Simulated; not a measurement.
Runs of the program on ZrB. It takes space group Fm-3m (No. 225, cubic). The conventional cell has a = 4.650 Å, b = 4.650 Å, c = 4.650 Å, α = 90.00°, β = 90.00°, γ = 90.00°. Around Zr (site symmetry m-3m) lie 6 B at 2.33 Å. B (site symmetry m-3m) is surrounded by 6 Zr at 2.33 Å.

```tsv
task	level	cell	k mesh	share of exact exchange	mesh quality	gap on the mesh (eV)	pressure (GPa)	relaxed volume (Å³/atom)
relaxation of cell and atoms	BLYP	relaxed	10 × 10 × 10	-	not flagged	none	0.0	15.27
single point	HSE06 form with a typed share of exact exchange	as given	6 × 6 × 6	0.1	coarse	none	34.5	-
single point	HSE06 form with a typed share of exact exchange	as given	6 × 6 × 6	0.15	coarse	none	34.3	-
relaxation of cell and atoms	RPBE	relaxed	10 × 10 × 10	-	not flagged	none	0.0	(a)
single point	HSE06	as given	6 × 6 × 6	0.25	coarse	none	33.9	-
```

Alike in all rows: potentials or basis built-in PAW; no spin polarisation; cutoff (eV) 420; smearing fermi-dirac 0.05 eV.

Fill in the values left out.

(a) 14.99.

Caveats: some runs use coarse meshes; the PAW data sets come from PBE, with cores solved anew for the run's functional, which leaves a small shift of forces and pressure; the pressure on the cell as given is tens of GPa (some runs); the thresholds are loose for stress (some runs); the volume moved by over 15 % (some runs); the plane-wave basis is chosen anew once the cell has moved, so the energies of steps on either side of that aren't comparable (some runs).

A k mesh can miss the band edges, and the runs leave out spin-orbit coupling on Zr.

A gap of «none» marks a metal or a gap under the smearing width.

Runs at the PBE level aren't shown here.

Cost: 5 timed runs behind this (inputs of 2 atoms) needed 6.2 to 19 s of wall time each (median 18 s), on 2 threads of Intel Xeon Platinum 8259CL (Skylake/Cascade Lake). For example: RPBE cell relaxation, 6.2 s; BLYP cell relaxation, 6.4 s; HSE06 single point, 19 s. Launch command: `dft run input.yaml --threads 2 --pin off --max-ram 5632MiB --backend cpu --events-out ev --progress --plain --runs-dir out`. This isn't a like-for-like benchmark. The hosts were shared, and the program was a development build.
